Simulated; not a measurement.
Write the native input for the program that does the following.

* Task: relaxation of cell and atoms
* Functional: PBEsol
* Dispersion: D4
* Potentials or basis: built-in PAW
* Cutoff: 420 eV (not typed: the program's choice for these potentials)
* k mesh: 8 × 8 × 8
* Occupations: fermi-dirac, width 0.05 eV
* Spin: no spin polarisation

TiPd:

```
CELL_PARAMETERS angstrom
3.18000 0.00000 0.00000
0.00000 3.18000 0.00000
0.00000 0.00000 3.18000
ATOMIC_POSITIONS crystal
Pd 0.00000 0.00000 0.00000
Ti 0.50000 0.50000 0.50000
```

The input as run:

input.yaml

```yaml
crystal:
  lattice:
    - [3.18, 0.0, 0.0]
    - [0.0, 3.18, 0.0]
    - [0.0, 0.0, 3.18]
  atoms:
    - { symbol: Pd, position: [0.0, 0.0, 0.0] }
    - { symbol: Ti, position: [0.5, 0.5, 0.5] }
hamiltonian:
  xc: pbesol
  pseudopotentials: { kind: paw }
  dispersion: d4
kpoints:
  mp_grid: { grid: [8, 8, 8] }
scf:
  occupations: { method: fermi_dirac, width: 0.05 }
output:
  forces: true
  stress: true
  eigenvalues: true
relax:
  f_tol: 0.01
  max_steps: 40
  cell: { stress_tol: 0.05 }
```

Potentials or basis: built-in PAW.

Command:

```bash
$ dft run input.yaml --threads 2 --pin off --max-ram 5632MiB --backend cpu --events-out ev --progress --plain --runs-dir out
```

It gave:

* Relaxed volume: 15.21 Å³/atom
* Relaxed cell: a = 3.122 Å, b = 3.122 Å, c = 3.122 Å, α = 90.00°, β = 90.00°, γ = 90.00°
* Space group after relaxing (to 0.05 Å): Pm-3m (No. 221)
* Energy gained by relaxing: 24.5 meV/atom
* Ionic steps: 5
* Pressure after relaxing: 0.0 GPa
* Band gap on the k mesh: none (metal or under the smearing width)

Caveat: the plane-wave basis is chosen anew once the cell has moved, so the energies of steps on either side of that aren't comparable; pairwise dispersion overbinds metals, which lowers pressure and volume; the PAW data sets come from PBE, with cores solved anew for the run's functional, which leaves a small shift of forces and pressure.

It took 4.5 s on 2 threads of Arm Neoverse V2, with other jobs on the host, peak memory 0.31 GiB.
